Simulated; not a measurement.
# Sb under changes of volume

One of the cells (30.206 Å³/atom); the others are scaled copies at fixed shape and fractional positions:

```
CELL_PARAMETERS angstrom
2.15420 1.24373 3.75800
-2.15420 1.24373 3.75800
0.00000 -2.48746 3.75800
ATOMIC_POSITIONS crystal
Sb 0.76651 0.76651 0.76651
Sb 0.23349 0.23349 0.23349
```

- Program: an electronic-structure code
- Functional: r2SCAN
- Potentials or basis: all-electron LAPW, scalar-relativistic
- Cutoff: 230 eV (chosen from the basis error)
- Basis error allowed: 0.001 eV/atom
- k mesh: 8 × 8 × 8
- Occupations: fermi-dirac, width 0.05 eV
- Spin: no spin polarisation

```tsv
volume (Å³/atom)	energy over the lowest point (meV/atom)	pressure (GPa)	largest force (eV/Å)
28.393	46.43	6.1	0.344
28.998	26.62	4.4	0.218
29.602	12.69	3.0	0.101
30.206	4.01	1.7	0.010
30.810	0.00	0.5	0.114
31.414	?	?	?
32.018	4.07	-1.5	0.303
```

Question: What does the run at 31.414 Å³/atom give?

Answer: Energy over the lowest point 0.17 meV/atom; pressure -0.6 GPa; largest force 0.211 eV/Å.

Worked out: A Birch-Murnaghan fit of order 3 (a polynomial in V^(-2/3)) to the other rows has its minimum at 31.08 Å³/atom with B0 = V·E''(V) = 54 GPa and B' = 4.8 at fixed shape and positions, which overstates the stiffness. It gives 0.17 meV/atom at 31.414 Å³/atom, against the run's 0.17, and -dE/dV = -0.6 GPa, against -0.6.

Energies are extrapolated to zero smearing.

Timing: 7 timed runs behind this (r2SCAN single point; inputs of 2 atoms) took 11 to 13 s of wall time each (median 12 s), on one thread of Intel Xeon 6975P-C (Granite Rapids). Launch command: `dft run input.yaml --threads 1 --pin off --max-ram 3072MiB --backend cpu --events-out ev --progress --plain --runs-dir out`. The hosts were shared with other jobs. The program was a development build.
